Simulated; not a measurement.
P on a Si site in SiC

These are results of DFT LDA, scalar-relativistic, plane waves, PAW, not measurements. Settings: 420 eV cutoff, 2×2×2 k-mesh, Gaussian smearing of 0.01 eV, collinear spin in charge 0 alone.

Host crystal, relaxed:

```
Si C
1.0
     3.05842    0.00000    0.00000
    -1.52921    2.64867    0.00000
     0.00000    0.00000   10.01215
Si C
4 4
Cartesian
  1.5292 0.8829 9.3898
  0.0000 1.7658 4.3837
  0.0000 0.0000 6.8874
  0.0000 0.0000 1.8813
  1.5292 0.8829 7.5072
  0.0000 1.7658 2.5011
  0.0000 0.0000 5.0106
  0.0000 0.0000 0.0045
```

Supercell of 32 atoms, rows in host cell vectors: 0 -2 0; -2 0 0; 0 0 -1. Atoms relax at the host's cell from a start displaced at random by 0.06 Å near the defect, so other minima may exist. The cell is small, so energies carry finite-size errors of tenths of an eV. The host's Kohn–Sham gap is 2.18 eV. Charged cells are corrected for image charges with the computed static dielectric tensor (mean 10.5) and aligned with the host's potential at far atoms (alignment terms reach 0.03 eV). No band-filling term is added, and the Fermi level counts from the host's valence band top.

Starting moments were lost in some runs.

Defect: P on a Si site at (0.667, 0.333, 0.938) of the host cell.

(1) Does the neutral defect carry a moment, and how do its surroundings relax?

(2) Charges +1, 0 were computed. Which is stable where in the gap?

## Answers

(1) It adds no moment. The nearest neighbours before are 3 C at 1.87 Å, 1 C at 1.88 Å; after relaxation the atoms near the site are 3 C at 1.82 Å, 1 C at 1.83 Å; the largest move is 0.08 Å.

(2) Among the charges computed the stable one is +1 at the valence band top, changing to 0 at 1.80 eV. In charge 0 the cell has partly filled bands: a level of the defect may be part filled, the carrier may sit in the host's bands, or levels may cross between the k points, so transitions that involve it are doubtful. Other sites of the defect weren't tried. Levels between neighbouring charges: (+1/0) 1.80 eV.

Cost: 3 runs of about 4.8 core-minutes in all, on Arm Neoverse V2 (shared hosts).